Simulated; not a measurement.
Runs of the program on SiO2. Symmetry: P6_422, No. 181, hexagonal system. The conventional cell has a = 5.061 Å, b = 5.061 Å, c = 5.541 Å, α = 90.00°, β = 90.00°, γ = 120.00°. Si (site symmetry 222) has 4 O at 1.61 Å as nearest neighbours. Around O (site symmetry 2) lie 2 Si at 1.61 Å. The cell comes from a database or a generator and needn't be the stable form of this composition.

```csv
task,level,cell,k mesh,cutoff (eV),gap on the mesh (eV),pressure (GPa),relaxed volume (Å³/atom),largest force (eV/Å)
relaxation of cell and atoms,PBE,relaxed,6 × 6 × 5,420,5.54,0.0,(a),-
single point,PBE,as given,6 × 6 × 5,500,5.71,5.0,-,0.25
single point,PBE,as given,8 × 8 × 7,420,5.71,5.0,-,0.25
relaxation of cell and atoms,RPBE+D3(BJ),relaxed,6 × 6 × 5,420,(b),0.0,13.73,-
relaxation of cell and atoms,r2SCAN+rVV10,relaxed,6 × 6 × 5,500,6.19,0.0,13.58,-
```

Alike in all rows: potentials or basis built-in PAW; no spin polarisation; smearing fermi-dirac 0.05 eV.

Question: Estimate the missing entries.

Answer: (a) 14.01; (b) 5.86.

Caveats: odd divisions of the mesh miss points on the zone boundary, where band edges often lie, so the gap on the mesh can be too wide; the plane-wave basis is chosen anew once the cell has moved, so the energies of steps on either side of that aren't comparable (some runs); the PAW data sets come from PBE, with cores solved anew for the run's functional, which leaves a small shift of forces and pressure (some runs).

A k mesh can miss the band edges.

Timing: 5 timed runs behind this (inputs of 9 atoms) took 5.2 to 61 s of wall time each (median 25 s), on 4 threads of Arm Neoverse N1. For example: PBE single point (2 runs), 5.2 to 8.9 s each; RPBE+D3(BJ) cell relaxation, 25 s; PBE cell relaxation, 27 s. This isn't a like-for-like benchmark. The hosts were shared, so the times are rough. The program was a development build.
